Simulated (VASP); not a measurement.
## ScCd: relaxation of cell and atoms with PBE

ScCd:

```
CELL_PARAMETERS angstrom
3.52626 0.00000 0.00000
0.00000 3.52626 0.00000
0.00000 0.00000 3.52626
ATOMIC_POSITIONS crystal
Sc 0.50000 0.50000 0.50000
Cd 0.00000 0.00000 0.00000
```

The cell comes from a database or a generator and needn't be the stable form of this composition.

```
Program                : VASP 6.6.1
Task                   : relaxation of cell and atoms
Functional             : PBE
Potentials or basis    : VASP PAW PBE potentials, release 64 (Sc_sv, Cd)
Cutoff                 : 600 eV
k mesh                 : 12 × 12 × 12
Occupations            : gaussian, width 0.1 eV
Spin                   : no spin polarisation
Dipole correction      : no
Further INCAR settings : ALGO = Fast; EDIFF = 1e-06; IBRION = 2; EDIFFG = -0.005; NSW = 100; ISIF = 3
```

- Relaxed volume: 22.28 Å³/atom
- Relaxed cell: a = 3.545 Å, b = 3.545 Å, c = 3.545 Å, α = 90.00°, β = 90.00°, γ = 90.00°
- Space group after relaxing (to 0.05 Å): Pm-3m (No. 221)
- Energy gained by relaxing: 1.1 meV/atom
- Ionic steps: 4
- Pressure after relaxing: 0.0 GPa
- Band gap on the k mesh: none (metal or under the smearing width)

The path:
| step | energy change (eV) | largest force (eV/Å) | pressure (GPa) | volume (Å³) |
| --- | --- | --- | --- | --- |
| 1 | 0.0000 | 0.0000 | 1.13 | 43.85 |
| 2 | -0.0018 | 0.0000 | -0.43 | 44.84 |
| 3 | -0.0023 | 0.0000 | 0.08 | 44.52 |
| 4 | -0.0022 | 0.0000 | -0.02 | 44.57 |

Final structure:
```
Sc Cd
1.0
     3.54549    0.00000    0.00000
     0.00000    3.54549    0.00000
     0.00000    0.00000    3.54549
Sc Cd
1 1
Direct
  0.50000 0.50000 0.50000
  0.00000 0.00000 0.00000
```

Levels at points of the mesh, in eV from the Fermi level:
```csv
k point,band 9,band 10,band 11,band 12,band 13,band 14,band 15
"(0.00, 0.00, 0.00)",-8.39,-7.24,0.15,0.15,2.35,2.35,2.35
"(0.50, 0.00, 0.00)",-8.35,-4.18,-3.54,0.19,0.94,0.94,2.28
"(0.50, 0.50, 0.00)",-8.12,-3.08,-0.77,-0.77,0.21,1.80,1.80
"(0.50, 0.50, 0.50)",-8.11,-1.46,-1.46,-1.46,1.20,2.94,2.94
```

Wall time 98 s on 1 thread of Intel(R) Xeon(R) Platinum 8488C (Sapphire Rapids) (shared host), peak memory 0.21 GiB.
